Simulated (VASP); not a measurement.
## YB6: relaxation of cell and atoms with PBEsol

Crystal: YB6.

```
CELL_PARAMETERS angstrom
4.11300 0.00000 0.00000
0.00000 4.11300 0.00000
0.00000 0.00000 4.11300
ATOMIC_POSITIONS crystal
Y 0.00000 0.00000 0.00000
B 0.20700 0.50000 0.50000
B 0.50000 0.20700 0.50000
B 0.79300 0.50000 0.50000
B 0.50000 0.79300 0.50000
B 0.50000 0.50000 0.20700
B 0.50000 0.50000 0.79300
```

```
Program                : VASP 6.6.1
Task                   : relaxation of cell and atoms
Functional             : PBEsol
Potentials or basis    : VASP PAW PBE potentials, release 64 (Y_sv, B)
Cutoff                 : 600 eV
k mesh                 : 12 × 12 × 12
Occupations            : gaussian, width 0.1 eV
Spin                   : no spin polarisation
Dipole correction      : no
Further INCAR settings : ALGO = Normal; EDIFF = 1e-06; IBRION = 2; EDIFFG = -0.002; NSW = 80; ISIF = 3
```

```yaml
Relaxed_volume: 9.68 Å³/atom
Relaxed_cell: a = 4.077 Å, b = 4.077 Å, c = 4.077 Å, α = 90.00°, β = 90.00°, γ = 90.00°
Space_group_after_relaxing_to_0.05_Å: Pm-3m (No. 221)
Energy_gained_by_relaxing: 35.2 meV/atom
Ionic_steps: 11
Pressure_after_relaxing: 0.0 GPa
Band_gap_on_the_k_mesh: none (metal or under the smearing width)
```

The path:
| step | energy change (eV) | largest force (eV/Å) | pressure (GPa) | volume (Å³) |
| --- | --- | --- | --- | --- |
| 1 | 0.0000 | 2.2397 | -1.71 | 69.58 |
| 2 | 1.0258 | 5.9577 | -0.04 | 68.51 |
| 3 | -0.2287 | 0.0633 | -3.72 | 69.24 |
| 4 | -0.2287 | 0.0156 | -3.70 | 69.25 |
| 5 | -0.2440 | 0.0389 | 1.30 | 67.27 |
| 6 | -0.2460 | 0.0315 | -0.02 | 67.76 |
| 7 | -0.2460 | 0.0312 | -0.10 | 67.79 |
| 8 | -0.2459 | 0.0634 | -0.02 | 67.79 |
| 9 | -0.2461 | 0.0009 | -0.07 | 67.79 |
| 10 | -0.2461 | 0.0004 | -0.07 | 67.79 |
| 11 | -0.2461 | 0.0007 | 0.01 | 67.76 |

Final structure:
```
Y B
1.0
     4.07688    0.00000    0.00000
     0.00000    4.07688    0.00000
     0.00000    0.00000    4.07688
Y B
1 6
Direct
  0.00000 0.00000 0.00000
  0.19870 0.50000 0.50000
  0.50000 0.19870 0.50000
  0.80130 0.50000 0.50000
  0.50000 0.80130 0.50000
  0.50000 0.50000 0.19870
  0.50000 0.50000 0.80130
```

Levels at points of the mesh, in eV from the Fermi level:
```
           k point  band 10  band 11  band 12  band 13  band 14  band 15  band 16  band 17  band 18
(0.00, 0.00, 0.00)    -7.14    -7.14    -2.04    -2.04    -2.04     0.97     0.97     1.05     1.05
(0.50, 0.00, 0.00)    -6.55    -3.97    -3.97    -3.42    -2.71    -1.37     1.16     1.16     1.47
(0.50, 0.50, 0.00)    -6.86    -4.69    -4.69    -3.05    -3.05     1.49     1.49     1.84     2.29
(0.50, 0.50, 0.50)    -6.00    -6.00    -2.59    -2.59    -2.59     2.57     2.83     2.83     3.15
```

It took 6 min on 1 thread of Intel(R) Xeon(R) 6975P-C (Granite Rapids), on a shared host, peak memory 0.32 GiB.

Caveat: the PAW data sets were made with another functional, which shifts forces and pressure a little.
